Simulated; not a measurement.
**Calculated gradients around a point defect for TiO2 with arsenic replacing Ti**

Defect: arsenic replacing Ti, cell charge +1, 36 atoms; a supercell of TiO2 (rutile type, P4_2/mnm) built from a structure deposited in the COD, with the ions relaxed around the defect (PBE).

Space group Pmmm (No. 47); a = 6.4944, b = 6.4944, c = 8.8722 Å.

| site | Wyckoff | site symmetry | x | y | z |
| --- | --- | --- | --- | --- | --- |
| As | 1a | mmm | 0.0000 | 0.0000 | 0.0000 |
| Ti2 | 2q | mm2 | 0.0000 | 0.0000 | 0.3358 |
| Ti4 | 1f | mmm | 0.5000 | 0.5000 | 0.0000 |
| Ti5 | 2t | mm2 | 0.5000 | 0.5000 | 0.3328 |
| Ti7 | 2s | mm2 | 0.5000 | 0.0000 | 0.1689 |
| Ti8 | 1d | mmm | 0.5000 | 0.0000 | 0.5000 |
| Ti10 | 2r | mm2 | 0.0000 | 0.5000 | 0.1642 |
| Ti11 | 1g | mmm | 0.0000 | 0.5000 | 0.5000 |
| O13 | 2i | 2mm | 0.2956 | 0.0000 | 0.0000 |
| O14 | 4w | .m. | 0.3032 | 0.0000 | 0.3325 |
| O16 | 2k | 2mm | 0.8045 | 0.5000 | 0.0000 |
| O17 | 4x | .m. | 0.8064 | 0.5000 | 0.3320 |
| O19 | 4v | m.. | 0.5000 | 0.3037 | 0.1666 |
| O20 | 2p | m2m | 0.5000 | 0.3036 | 0.5000 |
| O22 | 4u | m.. | 0.0000 | 0.8114 | 0.1560 |
| O23 | 2n | m2m | 0.0000 | 0.8062 | 0.5000 |

One atom of each set is listed.

Method: Kohn–Sham DFT, PBE, plane waves and PAW, scalar-relativistic, 420 eV cutoff, Γ-centred 3×3×2 k-points, Fermi–Dirac smearing 0.01 eV, cell charge +1.

Conventions: |V_zz| ≥ |V_yy| ≥ |V_xx|, η = (V_xx − V_yy)/V_zz, C_Q = eQV_zz/h.

Moments used: Q(75As) = 311.0 mb; Q(17O) = -25.58 mb; Q(47Ti) = 302.0 mb.

The last gradient column comes from a run on the pure host: its own cell of 6 atoms at the same lattice, PBE, 7×7×11 k-points, ions relaxed with PBE. Small differences can come from the two k-meshes. Its pressure is 5 GPa.

Question: What gradients do the nuclei at and around the defect feel?

Answer: The run is not spin-polarised.

```
site  atoms alike  distance (Å)  V_zz (10²¹ V/m²)     η  C_Q (MHz)  V_zz (η) in the pure host
  As            1          0.00              5.06  0.05       38.1            Ti -1.99 (0.09)
 O22            4          1.85             10.15  0.60      -6.28                2.39 (1.00)
 O13            2          1.92             10.55  0.42      -6.53                2.39 (1.00)
 Ti2            2          2.98              3.14  0.65       23.0               -1.99 (0.09)
 O16            2          3.49              2.23  0.68      -1.38                2.39 (1.00)
 O14            4          3.55             -2.62  0.99       1.62                2.39 (1.00)
 Ti8            1          5.50              1.30  0.92       9.49               -1.99 (0.09)
 O20            2          5.84              2.21  0.90      -1.36                2.39 (1.00)
```

The nearest sites are listed, then the nearest (where missing) and the farthest of each element: 8 of 16 sites, with |V_zz| up to 4.20 on the others.

Against the pure host, among the host's own atoms, the gradient tensor moves most on O22 at 1.85 Å, by 9.32 along its most changed direction (V_zz from 2.39 to 10.15, now along another axis); on O20, the farthest listed (5.84 Å), it moves by 0.30. On O22, Ti2, O14 and Ti8 the largest value lies along another axis than in the host, so the two V_zz can't be compared directly.

The impurity has 6 O at 1.85–1.92 Å.

The defect repeats with the cell of 36 atoms, so it feels its images. O16, Ti8 and O20 lie about as near to a second image as to the first, so V_zz and η there (zeros too) aren't those beside a lone defect. The relaxation keeps the site symmetry mmm of the start, so the impurity can't leave its site; a start off the site could end lower. A uniform background compensates the cell's charge. Where η is near 1 the sign of V_zz means little.

The relaxation (6 steps) took 4.3 min of wall time (4.3 min of CPU time) and 1 GiB at its peak, on 1 thread of Arm Neoverse V1 (aarch64; 8 cores open to the job, memory cap 3.0 GiB, no GPU), a shared host with a load of 0.8 a core.
